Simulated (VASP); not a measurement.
# BeSe: relaxation of the cell

BeSe, F-43m (no. 216), 2 atoms in the cell. PBE; PAW potentials Se_GW, Be_sv_GW (PBE set).

What the run is for: choice of potentials; Relaxation passes: 2.

## Input

INCAR.step1:
```
SYSTEM = BeSe
GGA = PE ; ISMEAR = 0
SIGMA = 0.03 ; LWAVE = .False.
LCHARG = .False. ; NSW = 60
PREC = Accurate ; LASPH = .True.
LREAL = .False. ; ALGO = Normal
EDIFF = 1E-7 ; NELM = 120
GGA_COMPAT = .False. ; IBRION = 2
ISIF = 3 ; EDIFFG = -0.005
NELMIN = 4 ; ENCUT = 940
EFERMI = MIDGAP
```

INCAR.step3, as INCAR.step1 but for:
```
- NSW = 60
- IBRION = 2
- ISIF = 3
- EDIFFG = -0.005
- NELMIN = 4
+ ISIF = 2
```

KPOINTS:
```
k-points
0
Gamma
  8 8 8
```

POSCAR.step1:
```
BeSe
1.0
    0.0000000000      2.5350000000      2.5350000000
    2.5350000000      0.0000000000      2.5350000000
    2.5350000000      2.5350000000      0.0000000000
Se Be
1 1
Direct
    0.7500000000      0.7500000000      0.7500000000
    0.0000000000      0.0000000000      0.0000000000
```

Commands (each step's output is kept before the next begins):
```
cat potpaw_PBE.64/Se_GW/POTCAR potpaw_PBE.64/Be_sv_GW/POTCAR > POTCAR
cp INCAR.step1 INCAR
cp POSCAR.step1 POSCAR
mpirun -np 1 vasp_std > vasp.out
cp CONTCAR POSCAR
mpirun -np 1 vasp_std > vasp.out
cp CONTCAR POSCAR
cp INCAR.step3 INCAR
mpirun -np 1 vasp_std > vasp.out
```

## Result

- Volume (A^3): 34.681
- Pressure left (GPa): 0.01
- Ionic steps: 4
- SCF steps in all: 61

Ionic steps (each pass sets up its plane waves anew for its first cell):

| Pass | Step | Energy (eV) | Volume (A^3/atom) | Pressure (GPa) | SCF steps |
|---|---|---|---|---|---|
| 1 | 1 | -16.05147 | 16.2905 | 5.35 | 14 |
| 1 | 2 | -16.08303 | 17.6070 | -1.11 | 10 |
| 1 | 3 | -16.08488 | 17.3406 | 0.01 | 9 |
| 2 | 4 | -16.08643 | 17.3406 | 0.01 | 14 |

The volume after each pass is 17.3406, 17.3406 A^3/atom.

VASP 6.6.1 took 114 s on 1 core (Intel Xeon Platinum 8488C (Sapphire Rapids)), a shared host.
